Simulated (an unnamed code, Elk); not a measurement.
**Band structure of CuCl**

```
Cu Cl
1.0
     0.00000    2.71010    2.71010
     2.71010    0.00000    2.71010
     2.71010    2.71010    0.00000
Cu Cl
1 1
Direct
  0.00000 0.00000 0.00000
  0.75000 0.75000 0.75000
```

Atoms are numbered in the order listed.

The cell is COD entry 9013925, as deposited and not checked against the literature; nothing was relaxed.

The calculation used Elk 11.2.3 with local patches, DFT, PBE, all-electron APW+lo, Dirac cores, scalar-relativistic bands with second-variational spin-orbit coupling.

Settings: a Γ-centred 11×11×11 k mesh, Fermi–Dirac smearing of 0.0544 eV, R·Kmax = 8 on the mean sphere radius, lmax = 10, no spin polarisation; local orbitals for empty d or f shells were added to the species files; the unnamed code's LAPW agrees with Elk's plain run of this crystal within 0.15 eV in the gap (where the two part, Elk's levels and gaps are left out); second-variational spin–orbit splittings of p shells run somewhat low.

Points in fractions of the reciprocal vectors of this cell: Γ (0, 0, 0), X (-0.5, -0.5, 0), U (-0.375, -0.375, 0.25), K (-0.375, 0, 0.375), L (0, 0, 0.5), W (-0.5, -0.25, 0.25). The path joins them by straight lines in the order Γ–X–U–K–Γ–L–W–X; legs that retrace an earlier one aren't tabulated. Energies are in eV from the top of the valence band.

Q: Metal or insulator at this level of theory?

A: An insulator or semiconductor: gap 0.46 eV, direct at Γ.

Q: Tabulate bands 22 to 27, counted from the lowest band of the run, along the path.

A: 
```csv
k (1/Å),point,band 22,band 23,band 24,band 25,band 26,band 27
0.00,Γ,-0.09,0.00,0.00,0.46,0.46,6.50
0.23,,-0.21,-0.14,-0.14,1.08,1.08,6.13
0.46,,-0.50,-0.42,-0.42,2.19,2.19,5.27
0.70,,-0.80,-0.74,-0.74,3.15,3.15,4.60
0.93,,-1.05,-0.99,-0.99,3.41,3.41,4.39
1.16,X,-1.15,-1.08,-1.08,3.37,3.37,4.36
1.30,,-1.11,-1.03,-1.03,3.51,3.51,4.44
1.43,,-1.05,-0.97,-0.95,3.82,3.82,4.68
1.57,U,-0.97,-0.95,-0.85,4.13,4.13,4.99
1.75,,-1.02,-0.90,-0.76,4.45,4.45,5.09
1.92,,-1.05,-0.87,-0.72,4.80,4.83,5.10
2.10,,-1.02,-0.90,-0.76,4.45,4.45,5.09
2.28,K,-0.97,-0.95,-0.85,4.13,4.13,4.99
2.52,,-1.02,-0.71,-0.63,4.29,4.31,5.38
2.77,,-0.92,-0.45,-0.38,3.49,3.50,5.93
3.02,,-0.58,-0.23,-0.18,2.27,2.27,5.83
3.26,,-0.19,-0.09,-0.07,1.12,1.12,6.22
3.51,Γ,-0.09,0.00,0.00,0.46,0.46,6.50
3.71,,-0.11,-0.07,-0.07,0.93,0.93,6.34
3.91,,-0.23,-0.19,-0.19,1.73,1.73,5.99
4.11,,-0.40,-0.34,-0.34,2.42,2.42,6.01
4.31,,-0.57,-0.49,-0.49,2.73,2.73,6.44
4.51,L,-0.68,-0.55,-0.55,2.80,2.80,6.72
4.72,,-0.75,-0.63,-0.59,3.19,3.19,6.17
4.92,,-0.89,-0.78,-0.66,4.04,4.05,5.51
5.13,,-1.05,-0.87,-0.72,4.80,4.83,5.10
5.33,W,-1.14,-0.89,-0.74,4.98,4.98,5.07
5.53,,-1.14,-0.94,-0.79,4.39,4.40,4.86
5.72,,-1.13,-1.03,-0.94,3.65,3.66,4.51
5.91,X,-1.15,-1.08,-1.08,3.37,3.37,4.36
```

Q: What is the character of the state at the top of the valence band on the path?

A: Cu d 76 %, Cl p 17 % inside the spheres, with 6 % between them (or in higher l).

Q: What is the character of the state at the bottom of the conduction band on the path?

A: Cu s 21 %, Cl s 17 % inside the spheres, with 61 % between them (or in higher l).

Wall-clock times with 2 atoms in the input: unnamed code, 48 s on one thread (processor not recorded). The times give a sense of scale. Some hosts were shared, so the times are rough. The unnamed code was a development build.
